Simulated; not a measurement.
# Settings compared: La2NiO4

Launch command:

```bash
dft run input.yaml --threads 1 --pin off --max-ram 2560MiB --backend cpu --events-out ev --progress --plain --runs-dir out
```

Input:

```yaml
crystal:
  lattice:
    - [-1.942874, 1.942874, 6.35744866]
    - [1.942874, -1.942874, 6.35744866]
    - [1.942874, 1.942874, -6.35744866]
  atoms:
    - { symbol: La, position: [0.3625, 0.3625, 0.0] }
    - { symbol: La, position: [0.6375, 0.6375, 0.0] }
    - { symbol: Ni, position: [0.0, 0.0, 0.0], spin: 1.6 }
    - { symbol: O, position: [0.5, 0.0, 0.5] }
    - { symbol: O, position: [0.0, 0.5, 0.5] }
    - { symbol: O, position: [0.1797, 0.1797, 0.0] }
    - { symbol: O, position: [0.8203, 0.8203, 0.0] }
kpoints:
  mp_grid: { grid: [7, 7, 7], shift: [0, 0, 0] }
magnetization:
  spin_polarized: true
scf:
  occupations: { method: gaussian, width: 0.2818 }
hamiltonian:
  pseudopotentials: { kind: paw }
  xc: r2scan
basis:
  ecutwfc: 500
output:
  forces: true
  stress: true
  eigenvalues: true
  write_density: true
  write_potential: true
  elf: true
  volumetric_format: npy
relax:
  max_steps: 40
  cell: {}
```

Origin of the cell: a database entry, scaled a little.

Output of this run (shortened):

```
SCF iter   1: F=—  HF=-20656.337064 eV  Δρ=5.20e-2  dr2=3.87e0  dr2_τ=2.67e-2  dr2_m=2.12e-1  M=1.559 μB ∫|m|=1.590 μB
SCF iter   2: F=—  HF=-20657.738732 eV  Δρ=2.51e-2  dr2=9.73e-1  dr2_τ=1.96e-2  dr2_m=7.62e-2  M=1.735 μB ∫|m|=1.792 μB  defer=52  κ⁻¹=1.0e0(r=1)
SCF iter   3: F=—  HF=-20658.395871 eV  Δρ=1.49e-2  dr2=4.56e-1  dr2_τ=6.79e-3  dr2_m=1.19e-3  M=1.837 μB ∫|m|=1.905 μB  defer=52  κ⁻¹=8.0e-2(r=2)
SCF iter   4: F=—  HF=-20658.939116 eV  Δρ=7.46e-3  dr2=1.59e-1  dr2_τ=2.00e-3  dr2_m=1.74e-3  M=1.887 μB ∫|m|=1.961 μB  defer=58  κ⁻¹=1.8e-2(r=3)
SCF iter   5: F=—  HF=-20659.064228 eV  Δρ=4.71e-3  dr2=2.97e-2  dr2_τ=3.20e-4  dr2_m=4.49e-3  M=1.956 μB ∫|m|=2.034 μB  defer=117
[… 8 lines left out …]
SCF iter  14: F=—  HF=-20659.097602 eV  Δρ=7.49e-5  dr2=1.07e-5  dr2_τ=6.10e-8  dr2_m=2.24e-7  M=1.947 μB ∫|m|=2.029 μB  defer=113  κ⁻¹=8.8e-5(r=8)
SCF iter  15: F=—  HF=-20659.097603 eV  Δρ=2.43e-5  dr2=8.08e-7  dr2_τ=7.25e-9  dr2_m=1.49e-8  M=1.948 μB ∫|m|=2.029 μB  defer=113  κ⁻¹=2.3e-5(r=8)
SCF iter  16: F=—  HF=-20659.097603 eV  Δρ=1.48e-5  dr2=2.98e-7  dr2_τ=3.59e-9  dr2_m=8.53e-10  M=1.948 μB ∫|m|=2.029 μB  defer=113  κ⁻¹=4.6e-5(r=8)
SCF iter  17: F=—  HF=-20659.097604 eV  Δρ=6.40e-6  dr2=5.63e-8  dr2_τ=3.89e-10  dr2_m=3.96e-9  M=1.948 μB ∫|m|=2.029 μB  defer=113  κ⁻¹=1.9e-5(r=8)
SCF iter  18: F=-20659.097604 eV  HF=-20659.097604 eV  Δρ=2.58e-6  dr2=1.30e-8  dr2_τ=1.02e-10  dr2_m=5.35e-10  M=1.948 μB ∫|m|=2.029 μB
relax step   1: F+E_penalty+E_count = -20659.097604 eV  Δ(F+E_penalty+E_count) = +0.000e0 eV  max|allowed force component| = 3.281e-1 eV/Å  Δτ_max = 0.0000 Å  P = -2.680 GPa  Ω = 95.991 Å³  ( […]
relax step   2: F+E_penalty+E_count = -20659.018845 eV  Δ(F+E_penalty+E_count) = +7.876e-2 eV  max|allowed force component| = 1.542e0 eV/Å  Δτ_max = 0.0701 Å  P = +2.859 GPa  Ω = 93.229 Å³  e […]
relax step   3: F+E_penalty+E_count = -20659.128828 eV  Δ(F+E_penalty+E_count) = -3.122e-2 eV  max|allowed force component| = 2.144e-1 eV/Å  Δτ_max = 0.0231 Å  P = -0.580 GPa  Ω = 94.602 Å³ […]
relax step   4: F+E_penalty+E_count = -20659.133037 eV  Δ(F+E_penalty+E_count) = -4.209e-3 eV  max|allowed force component| = 2.797e-2 eV/Å  Δτ_max = 0.0086 Å  P = +0.226 GPa  Ω = 94.161 Å³ […]
relax step   5: F+E_penalty+E_count = -20659.133075 eV  Δ(F+E_penalty+E_count) = -3.749e-5 eV  max|allowed force component| = 2.159e-2 eV/Å  Δτ_max = 0.0005 Å  P = +0.053 GPa  Ω = 94.256 Å³ […]
relax step   6: F+E_penalty+E_count = -20659.133159 eV  Δ(F+E_penalty+E_count) = -8.426e-5 eV  max|allowed force component| = 2.524e-3 eV/Å  Δτ_max = 0.0015 Å  P = -0.005 GPa  Ω = 94.274 Å³ […]
relax step   7: F+E_penalty+E_count = -20659.131980 eV  Δ(F+E_penalty+E_count) = +1.179e-3 eV  max|allowed force component| = 2.505e-3 eV/Å  Δτ_max = 0.0000 Å  P = +0.000 GPa  Ω = 94.274 Å³  stress off target by 2.33e-2 GPa […]
SCF 7 converged in 15 iterations: F = -20659.131980 eV  dr2 = 6.01e-12
basis re-selected at this cell: Δ(F+E_penalty+E_count) = +1.179e-3 eV, ΔP = +0.005 GPa vs the last step (what re-selecting the basis moved, of the pressure what is left beyond the Pulay corre […]
SCF converged after 15 iterations
Stability not checked: this state was not tested for a lower state beside it, because the mixer in use, unlike msr1, does not test its closes by its own steps (another_mixer; see scf.mixing.algorithm and scf.lower_state_search)
Magnetization: 1.9679 μB (32.9839 up, 31.0161 down)
Absolute magnetization: 2.0512 μB (∫|ρ↑−ρ↓|, with the PAW one-centre terms)
Spin contamination: 0.0131 ħ² per cell (⟨S²⟩ above its minimum at these occupations)
Per-site moments (μB) at R_I (Å): [(0.001071, 0.962295), (0.001071, 0.962295), (1.593580, 0.800669), (0.092641, 0.800669), (0.092641, 0.800669), (0.066908, 0.914109), (0.066908, 0.914109)]
Free energy (F): -20659.131980 eV
Harris-Foulkes:  -20659.131980 eV  (|F-HF|=0.00e0)
Internal energy: -20659.119398 eV  (E = F + TS)
E sigma→0 (E₀):  -20659.125689 eV
Entropy (-TS):   -0.012582 eV (-1.797 meV/atom)
Fermi energy:    14.286080 eV
--- Per-component energies (eV) ---
  E_band       = -365.795026
  E_kinetic    = 1366.873078
  E_local      = -7251.969760  (includes V_loc(G=0)·N_el)
  E_nonlocal   = 1025.525670
  E_hartree    = 3069.938281
  E_xc         = -639.221601
  E_vxc        = -862.555624  (∫ρ·V_xc dr)
  E_paw        = -13161.498754  (= ΣΔE_a)
  E_vpaw       = -834.918211  (= ΣTr[D̂ρ^β])
  E_aug_tail   = 0.004508  (compensation charges beyond the density's cutoff)
  E_vtau       = 51.368967  (kinetic-family band-sum trace: ∫τ·v_τ [+ j·A + Jᵃ·Aᵃ] dr)
  E_ewald      = -5068.480012
  E_core_change = -0.290807  (= ΣΔE_core)
  E_smearing   = -0.012582  (= −TS)
  Σ components = -20659.131980   (vs F -20659.131980, Δ=0.00e0)
--- Forces (eV/Å), atoms counted from 1 ---
  atom   1  La    -0.000000    -0.000000     0.001270
  atom   2  La     0.000000     0.000000    -0.001270
  atom   3  Ni     0.000000    -0.000000    -0.000000
  atom   4  O      0.000000     0.000000    -0.000000
  atom   5  O      0.000000    -0.000000    -0.000000
  atom   6  O     -0.000000     0.000000    -0.002505
  atom   7  O      0.000000     0.000000     0.002505
  max |Σ_I F_I| component: 8.67e-19 eV/Å
--- Stress (GPa, compression-positive) ---
       -0.011357       0.000000       0.000000
        0.000000      -0.011357       0.000000
        0.000000       0.000000       0.023257
  P = ⅓ Tr σ = 0.0002 GPa (0.002 kbar)
--- Relaxed structure (6 steps of the walk, 5 accepted, 1 SCFs on fresh bases) ---
  F+E_penalty+E_count = -20659.131980 eV   max|allowed force component| = 2.505e-3 eV/Å   (the final SCF, on the basis selected at the relaxed cell)
  cell:  # Å, volume = 94.2738 Å³
    - [-1.941016, 1.941016, 6.255656]
    - [1.941016, -1.941016, 6.255656]
    - [1.941016, 1.941016, -6.255656]
  atoms:
    - { symbol: La, position: [0.363580, 0.363580, 0.0] }
    - { symbol: La, position: [0.636420, 0.636420, 0.0] }
    - { symbol: Ni, position: [0.0, 0.0, 0.0] }
    - { symbol: O, position: [0.5, 0.0, 0.5] }
    - { symbol: O, position: [0.0, 0.5, 0.5] }
    - { symbol: O, position: [0.177121, 0.177121, 0.0] }
    - { symbol: O, position: [0.822879, 0.822879, 0.0] }
```

The same input was run again with these changes:

1. `basis.ecutrho_ratio` default → 6; `scf.mixing.algorithm` default → anderson; `scf.mixing.beta` default → 0.3; `scf.convergence.dr2_threshold` default → 1.0e-11
2. `kpoints.mp_grid.shift` [0, 0, 0] → [0.5, 0.5, 0.5]; `basis.ecutwfc` 500 → "200 eV"; `magnetization` { spin_polarized: true } → { spin_polarized: true } (starts: random); typed moments: La1 -0.5, La2 -4, Ni3 -0.5, O4 4, O5 0.5, O6 -2, O7 -1

| run | end | SCF iterations | volume (Å³/atom) | max force component (eV/Å) | moment (μB) | ΔE(σ→0) (meV/atom) |
| --- | --- | --- | --- | --- | --- | --- |
| base | converged | 93 | 13.47 | 0.003 | 1.97 | 0 |
| 1 | converged | 135 | 13.47 | 0.002 | 1.97 | 0.00 |
| 2 | cut by time | 155 | – | – | – | – |

Energies are compared only where functional, datasets, charge and starting cell are the same.

Caveats of the base run: no spin-orbit coupling, though heavy elements are present; one start, so the magnetic state may not be the lowest; the k mesh is coarse if the cell is a metal; the relaxation held the start's symmetry, so the end may be a saddle point; wide smearing.

Time of the base run: 9.8 min on 1 thread of Arm Neoverse V2, on a shared host, peak memory 0.99 GiB, from the program's own first density.
